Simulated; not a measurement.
GaP: the effect of exact exchange

GaP:

```
CELL_PARAMETERS angstrom
3.84172 0.00000 0.00000
-1.92086 3.32703 0.00000
0.00000 0.00000 6.33293
ATOMIC_POSITIONS crystal
Ga 0.33333 0.66667 0.00005
Ga 0.66667 0.33333 0.50005
P 0.33333 0.66667 0.37395
P 0.66667 0.33333 0.87395
```

Measurements of this composition are mostly on another form, of space group No. 216.

Alike in all runs:

```yaml
Program: an electronic-structure code
Task: single point
Functional: HSE06 form with a typed share of exact exchange
Potentials_or_basis: built-in PAW
Cutoff: "420 eV (not typed: the program's choice for these potentials)"
k_mesh: 4 × 4 × 2
Occupations: fermi-dirac, width 0.05 eV
Spin: no spin polarisation
```

```csv
exact exchange,gap on the mesh (eV),pressure (GPa)
0.05,?,?
0.1,1.69,2.0
0.15,1.86,1.6
0.2,2.04,1.3
0.25,2.22,0.9
0.3,2.40,0.6
0.4,2.72,0.0
0.5,3.05,-0.6
```

Problem. What does the run with exact exchange 0.05 give?

Solution. gap on the mesh 1.52 eV; pressure 2.3 GPa.

Worked out: A parabola through the other rows of the gap on the mesh, of slope 3.71 eV per unit of exact exchange there, extrapolates to 1.50 eV, against the run's 1.52. A straight line through the other rows of the pressure, of slope -6.45 GPa per unit of exact exchange, extrapolates to 2.3 GPa, against the run's 2.3.

Caveats: all runs use coarse meshes; the PAW data sets come from PBE, with cores solved anew for the run's functional, which leaves a small shift of forces and pressure; the thresholds are loose for stress.

A k mesh can miss the band edges.

Cost: 8 timed runs behind this (inputs of 4 atoms) took 23 to 33 s of wall time each (median 26 s), on 2 threads of Arm Neoverse N1. Launch command: `dft run input.yaml --threads 2 --pin off --max-ram 5632MiB --backend cpu --events-out ev --progress --plain --runs-dir out`. The hosts were shared with other jobs. The program was a development build.
